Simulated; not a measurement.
The cell is COD entry 1523141, as deposited and not checked against the literature; nothing was relaxed. It is an old determination, and later ones may differ.

SrPb₃: DFT, PBE, all-electron LAPW, scalar-relativistic.

```yaml
crystal:
  lattice:
    - [4.955, 0.0, 0.0]
    - [0.0, 4.955, 0.0]
    - [0.0, 0.0, 5.025]
  atoms:
    - { symbol: Sr, position: [0.0, 0.0, 0.0] }
    - { symbol: Pb, position: [0.5, 0.5, 0.0] }
    - { symbol: Pb, position: [0.0, 0.5, 0.5] }
    - { symbol: Pb, position: [0.5, 0.0, 0.5] }
kpoints:
  mp_grid: { grid: [7, 7, 7] }
  band_path:
    path:
      - [0.0, 0.0, 0.0]
      - [0.0, 0.5, 0.0]
      - [0.5, 0.5, 0.0]
      - [0.0, 0.0, 0.0]
      - [0.0, 0.0, 0.5]
      - [0.0, 0.5, 0.5]
      - [0.5, 0.5, 0.5]
      - [0.0, 0.0, 0.5]
      - [0.0, 0.5, 0.0]
    npoints: 8
scf:
  occupations: { method: fermi_dirac, width: 0.03 }
hamiltonian:
  xc: pbe
  pseudopotentials: { kind: all_electron, lapw: { basis_error: 0.001 } }
output:
  forces: true
  stress: true
  eigenvalues: true
  populations: true
  dos: { projected: true, de: 0.2, e_range: [-14, 8] }
```

Output:

```
Sr: projections on atomic orbitals take those of the free atom 1s2 2s2 2p6 3s2 3p6 3d10 4s2 4p6 5s2, of charge +0.00 (hamiltonian.pseudopotentials.projection_atoms)
Pb: projections on atomic orbitals take those of the free atom 1s2 2s2 2p6 3s2 3p6 3d10 4s2 4p6 4d10 4f14 5s2 5p6 5d10 6s2 6p2, of charge +0.00 (hamiltonian.pseudopotentials.projection_atoms)
LAPW: plane waves up to 6.354 Å⁻¹, error target 1.0e-3 eV per atom; small_component_spin mean_spin; Sr in spheres of 1.752 Å, 20 of its electrons in bands, Dirac shells []; Pb in spheres of 1.752 Å, 36 of its electrons in bands, Dirac shells []
Engine: dft
Pseudopotentials: kind: all_electron
Pseudopotential: Sr, LAPW, valence charge 20, Koelling and Harmon's equation, gaussian nucleus
Pseudopotential: Pb, LAPW, valence charge 36, Koelling and Harmon's equation, gaussian nucleus
Functional definition: PBE
  parameter kappa = 0.804
  parameter beta = 0.06672455060314922
  exchange = pbe_x(kappa = kappa, mu = beta*pi^2/3)
  correlation = pbe_c(beta = beta)
Crystal: 4 atoms, lattice volume = 123.374 Å³
Basis set: ecut = 153.8117158415972 eV, 515 PW (Γ), exchange–correlation at level 2
Bands: 77, of which v1, the nominal top of the filled ones, is band 64 counted from 1 (63 counted from 0)
Symmetry: 16 space group operations
Space group: P4/mmm (ITA 123), of the structure as read, at distance tolerance 5.0e-5 Å
k-points: 40 of 343
Non-local potential: Sr, projectors of the file, none
Non-local potential: Pb, projectors of the file, none
Initial density: superposition of atomic densities (chi_scale 0.1, normalization cell, long waves kept (reshape's long-wave potential 0.00 eV rms))
Initial wavefunctions: plane waves of lowest kinetic energy (no species holds an atomic orbital)
Functional: x = pbe(κ = 0.804, μ = 0.2195149727645171), c = pbe(β = 0.06672455060314922)
iter 1 solved again at ethr=9.22e-5 eV; its pass at ethr=1.00e-1 eV (dr2=1.18e-1 eV) is discarded
SCF iter   1: F=—  HF=-1790720.363756 eV  |F-HF|=—  |Δ(HF+E_count)|=         —  Δρ=5.76e-3  dr2=1.18e-1  ethr=9.22e-5  ⟨swp⟩=3.0  Hψ=19002  notcnv=0
preconditioner: auto → Kerker (q_TF=auto, 2.745 Å⁻¹)  [metal: Δε(μ)=0.003 eV  Ē_g=17.716 eV  σ=0.030 eV  W_gap=0.02  n_scr=32 (ndim 8)  ℏωp=23.6 eV  f_vac=0.002  D(μ)=2.21/eV (n_scr^D=18)]
SCF iter   2: F=—  HF=-1790720.269110 eV  |F-HF|=—  |Δ(HF+E_count)|=   9.46e-2  Δρ=3.85e-3  dr2=4.67e-2  ethr=9.22e-5  ⟨swp⟩=2.2  Hψ=9766  notcnv=0
SCF iter   3: F=—  HF=-1790720.261566 eV  |F-HF|=—  |Δ(HF+E_count)|=   7.54e-3  Δρ=2.75e-3  dr2=2.39e-2  ethr=3.65e-5  ⟨swp⟩=2.0  Hψ=9302  notcnv=0
SCF iter   4: F=—  HF=-1790720.259085 eV  |F-HF|=—  |Δ(HF+E_count)|=         —  Δρ=1.51e-3  dr2=7.44e-3  ethr=1.87e-5  ⟨swp⟩=2.0  Hψ=9022  notcnv=0
the basis was enlarged: its passes take 277.5 KiB over the memory plan, 1 of 1 planned eigensolver slots
SCF iter   5: F=—  HF=-1790720.257974 eV  |F-HF|=—  |Δ(HF+E_count)|=   1.11e-3  Δρ=5.41e-4  dr2=9.69e-4  ethr=5.81e-6  ⟨swp⟩=2.0  Hψ=9216  notcnv=0
iter 6 solved again at ethr=5.30e-8 eV; its pass at ethr=7.57e-7 eV (dr2=6.78e-5 eV) is discarded
SCF iter   6: F=—  HF=-1790720.257845 eV  |F-HF|=—  |Δ(HF+E_count)|=   1.29e-4  Δρ=1.99e-4  dr2=6.78e-5  ethr=5.30e-8  ⟨swp⟩=2.0  Hψ=15548  notcnv=0
SCF iter   7: F=—  HF=-1790720.257872 eV  |F-HF|=—  |Δ(HF+E_count)|=   2.67e-5  Δρ=8.03e-5  dr2=1.26e-5  ethr=5.30e-8  ⟨swp⟩=2.8  Hψ=9305  notcnv=0
SCF iter   8: F=—  HF=-1790720.257877 eV  |F-HF|=—  |Δ(HF+E_count)|=   4.76e-6  Δρ=3.19e-5  dr2=3.08e-6  ethr=9.82e-9  ⟨swp⟩=2.9  Hψ=9313  notcnv=0
SCF iter   9: F=—  HF=-1790720.257875 eV  |F-HF|=—  |Δ(HF+E_count)|=   1.63e-6  Δρ=1.75e-5  dr2=1.48e-6  ethr=2.41e-9  ⟨swp⟩=2.9  Hψ=9313  notcnv=0
SCF iter  10: F=—  HF=-1790720.257875 eV  |F-HF|=—  |Δ(HF+E_count)|=   1.91e-7  Δρ=1.10e-5  dr2=6.10e-7  ethr=1.16e-9  ⟨swp⟩=2.0  Hψ=9254  notcnv=0
SCF iter  11: F=—  HF=-1790720.257875 eV  |F-HF|=—  |Δ(HF+E_count)|=   7.22e-9  Δρ=6.05e-6  dr2=1.87e-7  ethr=4.77e-10  ⟨swp⟩=2.0  Hψ=9254  notcnv=0
SCF iter  12: F=-1790720.257875 eV  HF=-1790720.257875 eV  |F-HF|=3.03e-9  |Δ(HF+E_count)|=   1.42e-7  Δρ=2.21e-6  dr2=6.49e-9  ethr=1.46e-10  ⟨swp⟩=2.2  Hψ=9262  notcnv=0
SCF 1 converged in 12 iterations: F = -1790720.257875 eV  dr2 = 6.49e-9
NSCF: frozen V_eff on 65 k-points
SCF converged after 12 iterations
Free energy (F): -1790720.257875 eV
Harris-Foulkes:  -1790720.257875 eV  (|F-HF|=3.03e-9)
Internal energy: -1790720.250027 eV  (E = F + TS)
E sigma→0 (E₀):  -1790720.253951 eV
Entropy (-TS):   -0.007848 eV (-1.962 meV/atom)
Fermi energy:    14.378767 eV
--- Per-component energies (eV) ---
  E_band       = -7836.888209
  E_kinetic    = 2054000.998152
  E_xc         = -34606.688621
  E_electrostatic = -3810114.559557  (all electrons and nuclei)
  E_smearing   = -0.007848  (= −TS)
  E_closure    = 0.000000  (closes the sum)
  E_atoms      = -1790706.620583  (free atoms, spherical and without spin; not in F)
  Σ components = -1790720.257875   (vs F -1790720.257875, Δ=0.00e0)
  Basis errors (estimates in eV, not in F): energy 1.9e-4 per atom: plane waves 1.6e-4 (8.0e-5 summed), levels above the bands 8.2e-122, relativity 4.2e-8, radial functions 3.7e-5, core shells 5.0e-7; eigenvalues (radial functions only) 2.1e-6; not estimated: angular momenta, meshes, grids; target (lapw.basis_error) 1.0e-3; muffin-tin radii Sr 1.752 Å, Pb 1.752 Å
--- Forces (eV/Å), atoms counted from 1 ---
  atom   1  Sr    -0.00000000    -0.00000000     0.00000000
  atom   2  Pb     0.00000000     0.00000000     0.00000000
  atom   3  Pb     0.00000000     0.00000000     0.00000000
  atom   4  Pb     0.00000000     0.00000000     0.00000000
  max |Σ_I F_I| component: 6.31e-30 eV/Å
--- Stress (GPa, compression-positive) ---
        1.822122       0.000000       0.000000
        0.000000       1.822122       0.000000
        0.000000       0.000000       1.441402
  P = ⅓ Tr σ = 1.6952 GPa (16.952 kbar)
--- Band table (eV; the first three rows and the last of 40) ---
  k-point 0: bands = ["-125.1799", "-125.1799", "-125.1789", "-114.2234", "-114.2234", "-114.2232", "-114.2205", "-114.2205", "-114.2204", "-114.2204", "-114.2201", "-114.2201", "-114.2133", "-114.2133", "-114.2123", "-114.2114", "-114.2114", "-114.2103", "-114.2015", "-114.2015", "-114.2015", "-114.2015", "-114.1995", "-114.1995", "-108.1924", "-108.1918", "-108.1916", "-108.1916", "-108.1910", "-67.0280", "-67.0280", "-67.0280", "-67.0032", "-67.0032", "-67.0027", "-67.0025", "-67.0011", "-67.0011", "-21.2350", "-3.3097", "-3.3040", "-3.3040", "-2.7069", "-2.6963", "-2.6963", "-2.6810", "-2.5687", "-2.5620", "-2.4925", "-2.4891", "-2.4891", "-2.4358", "-2.4281", "-2.3302", "-2.3103", "-2.3103", "-2.3010", "3.4599", "7.4988", "7.6096", "11.9525", "12.0589", "12.0589", "16.2743", "16.2887", "16.2887", "16.6073", "16.9732", "17.0997", "17.4747", "17.4747", "17.5321", "18.8698", "18.9078", "18.9078", "22.3493", "23.8319"]
  k-point 1: bands = ["-125.1799", "-125.1799", "-125.1789", "-114.2234", "-114.2234", "-114.2232", "-114.2205", "-114.2205", "-114.2204", "-114.2204", "-114.2201", "-114.2201", "-114.2133", "-114.2133", "-114.2123", "-114.2114", "-114.2114", "-114.2103", "-114.2015", "-114.2015", "-114.2015", "-114.2015", "-114.1995", "-114.1995", "-108.1924", "-108.1918", "-108.1916", "-108.1916", "-108.1910", "-67.0280", "-67.0280", "-67.0280", "-67.0032", "-67.0032", "-67.0027", "-67.0025", "-67.0011", "-67.0011", "-21.2348", "-3.3285", "-3.3156", "-3.3156", "-2.7041", "-2.6759", "-2.6759", "-2.6639", "-2.5641", "-2.5513", "-2.4952", "-2.4787", "-2.4787", "-2.4431", "-2.4280", "-2.3393", "-2.3296", "-2.3296", "-2.3010", "3.5847", "7.1492", "7.6434", "12.1349", "12.1349", "12.2646", "15.1775", "15.7402", "15.7402", "16.9446", "17.1757", "17.5506", "18.2438", "18.2438", "18.2612", "18.3235", "18.6231", "18.6231", "22.9893", "22.9930"]
  k-point 2: bands = ["-125.1799", "-125.1799", "-125.1789", "-114.2234", "-114.2234", "-114.2232", "-114.2205", "-114.2205", "-114.2204", "-114.2204", "-114.2201", "-114.2201", "-114.2133", "-114.2133", "-114.2123", "-114.2114", "-114.2114", "-114.2103", "-114.2015", "-114.2015", "-114.2015", "-114.2015", "-114.1995", "-114.1995", "-108.1924", "-108.1918", "-108.1916", "-108.1916", "-108.1910", "-67.0280", "-67.0280", "-67.0280", "-67.0032", "-67.0032", "-67.0027", "-67.0025", "-67.0011", "-67.0011", "-21.2345", "-3.3686", "-3.3400", "-3.3400", "-2.6976", "-2.6215", "-2.6211", "-2.6211", "-2.5538", "-2.5227", "-2.5017", "-2.4653", "-2.4560", "-2.4560", "-2.4278", "-2.3824", "-2.3824", "-2.3639", "-2.3010", "3.9418", "6.3780", "7.7236", "12.3246", "12.3246", "12.9716", "14.1612", "15.0824", "15.0824", "16.5311", "17.5940", "17.8283", "18.0450", "18.0450", "18.2033", "19.5748", "19.5748", "20.0133", "22.2641", "22.3040"]
  k-point 39: bands = ["-125.1799", "-125.1799", "-125.1789", "-114.2234", "-114.2234", "-114.2232", "-114.2205", "-114.2205", "-114.2204", "-114.2204", "-114.2201", "-114.2201", "-114.2133", "-114.2133", "-114.2123", "-114.2114", "-114.2114", "-114.2103", "-114.2015", "-114.2015", "-114.2015", "-114.2015", "-114.1995", "-114.1995", "-108.1924", "-108.1918", "-108.1916", "-108.1916", "-108.1910", "-67.0295", "-67.0273", "-67.0272", "-67.0040", "-67.0029", "-67.0029", "-67.0024", "-67.0008", "-67.0008", "-21.2330", "-3.3489", "-3.3364", "-3.3353", "-2.6183", "-2.6081", "-2.6027", "-2.5894", "-2.5839", "-2.5815", "-2.5681", "-2.4664", "-2.4613", "-2.4601", "-2.4545", "-2.4537", "-2.3438", "-2.3413", "-2.3299", "5.9271", "6.1899", "6.2001", "10.5218", "11.5998", "11.6804", "11.7108", "16.6345", "18.0468", "18.1165", "18.6317", "18.6680", "18.8912", "19.4599", "19.4652", "19.6494", "20.3720", "20.4232", "23.0255", "23.1443"]
--- Löwdin populations: 4 sites ---
  site symbol       q [e]
     0     Sr     36.3264
     1     Pb     82.4620
     2     Pb     82.4425
     3     Pb     82.4425
  spilling = 0.001150 (of n_electrons = 284.000000)
```

populations.tsv:

```
# site	symbol	l	j	q
# orbitals = lowdin
# n_electrons = 284.000000
# spilling = 0.001150
# projection_atom_Sr: 1s2 2s2 2p6 3s2 3p6 3d10 4s2 4p6 5s2
# projection_atom_Pb: 1s2 2s2 2p6 3s2 3p6 3d10 4s2 4p6 4d10 4f14 5s2 5p6 5d10 6s2 6p2
0	Sr	0_1S	-	1.999998
0	Sr	0_2S	-	1.999921
0	Sr	0_3S	-	1.998489
0	Sr	0_4S	-	1.965921
0	Sr	0_5S	-	0.384634
0	Sr	1_2P	-	6.000000
0	Sr	1_3P	-	5.999938
0	Sr	1_4P	-	5.977480
0	Sr	2_3D	-	9.999990
1	Pb	0_1S	-	2.000000
1	Pb	0_2S	-	1.999996
1	Pb	0_3S	-	1.999953
1	Pb	0_4S	-	1.999562
1	Pb	0_5S	-	1.994942
1	Pb	0_6S	-	1.806749
1	Pb	1_2P	-	6.000000
1	Pb	1_3P	-	5.999999
1	Pb	1_4P	-	5.999962
1	Pb	1_5P	-	5.996867
1	Pb	1_6P	-	2.672248
1	Pb	2_3D	-	10.000000
1	Pb	2_4D	-	9.999999
1	Pb	2_5D	-	9.991760
1	Pb	3_4F	-	14.000000
2	Pb	0_1S	-	2.000000
2	Pb	0_2S	-	1.999996
2	Pb	0_3S	-	1.999953
2	Pb	0_4S	-	1.999562
2	Pb	0_5S	-	1.994930
2	Pb	0_6S	-	1.804317
2	Pb	1_2P	-	6.000000
2	Pb	1_3P	-	5.999999
2	Pb	1_4P	-	5.999962
2	Pb	1_5P	-	5.996839
2	Pb	1_6P	-	2.655311
2	Pb	2_3D	-	10.000000
2	Pb	2_4D	-	9.999999
2	Pb	2_5D	-	9.991635
2	Pb	3_4F	-	14.000000
3	Pb	0_1S	-	2.000000
3	Pb	0_2S	-	1.999996
3	Pb	0_3S	-	1.999953
3	Pb	0_4S	-	1.999562
3	Pb	0_5S	-	1.994930
3	Pb	0_6S	-	1.804317
3	Pb	1_2P	-	6.000000
3	Pb	1_3P	-	5.999999
3	Pb	1_4P	-	5.999962
3	Pb	1_5P	-	5.996839
3	Pb	1_6P	-	2.655311
3	Pb	2_3D	-	10.000000
3	Pb	2_4D	-	9.999999
3	Pb	2_5D	-	9.991635
3	Pb	3_4F	-	14.000000
```

The run behind this (4 atoms in its input) needed 2.2 min on one thread (processor not recorded). The program was a development build.
